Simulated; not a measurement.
# TiClO: the effect of Hubbard term

TiClO:

```
CELL_PARAMETERS angstrom
3.38000 0.00000 0.00000
0.00000 3.79000 0.00000
0.00000 0.00000 8.03000
ATOMIC_POSITIONS crystal
Ti 0.50000 0.00000 0.87800
Ti 0.00000 0.50000 0.12200
Cl 0.00000 0.00000 0.68000
Cl 0.50000 0.50000 0.32000
O 0.00000 0.00000 0.06500
O 0.50000 0.50000 0.93500
```

Alike in all runs:

| Property | Result |
| --- | --- |
| Program | unnamed code |
| Task | projected density of states |
| Functional | PBEsol |
| Potentials or basis | built-in PAW |
| Cutoff | 420 eV (not typed: the program's choice for these potentials) |
| k mesh | 8 × 7 × 4 |
| Occupations | fermi-dirac, width 0.05 eV |
| Spin | no spin polarisation |
| Hubbard projectors | ortho-atomic (the default) |
| Double counting | fll (the default) |

**Question.** One run gave: pressure -1.8 GPa; largest force 1.84 eV/Å. Which Hubbard term did it use?
A. Ti d U = 5 eV
B. Ti d U = 3 eV
C. Ti d U = 1 eV
D. Ti d U = 8 eV
E. none

**Answer.** E.

```csv
Hubbard term,pressure (GPa),largest force (eV/Å)
none,-1.8,1.84
Ti d U = 1 eV,-1.1,1.67
Ti d U = 2 eV,-0.3,1.43
Ti d U = 3 eV,0.8,1.28
Ti d U = 4 eV,1.8,1.38
Ti d U = 5 eV,2.8,1.50
Ti d U = 6 eV,3.8,1.62
Ti d U = 8 eV,6.1,1.87
```

Caveats: the cell's inner coordinates are idealised or old, which leaves forces on the atoms; this functional lacks dispersion, which binds the layers, so the pressure and a relaxed spacing across them are unreliable; the PAW data sets come from PBE, with cores solved anew for the run's functional, which leaves a small shift of forces and pressure; the density of states is complete only up to the lowest level of the last band computed; U without spin polarisation on a metal has little footing (some runs); semilocal functionals often make such compounds metallic where correlation or magnetic order opens a gap, which also shifts bond lengths (some runs).

Run times: 8 timed runs behind this (inputs of 6 atoms) took 25 to 32 s of wall time each (median 31 s), on 2 threads of Arm Neoverse V1. Launch command: `dft run input.yaml --threads 2 --pin off --max-ram 5632MiB --backend cpu --events-out ev --progress --plain --runs-dir out`. The hosts were shared, and the program was a development build.
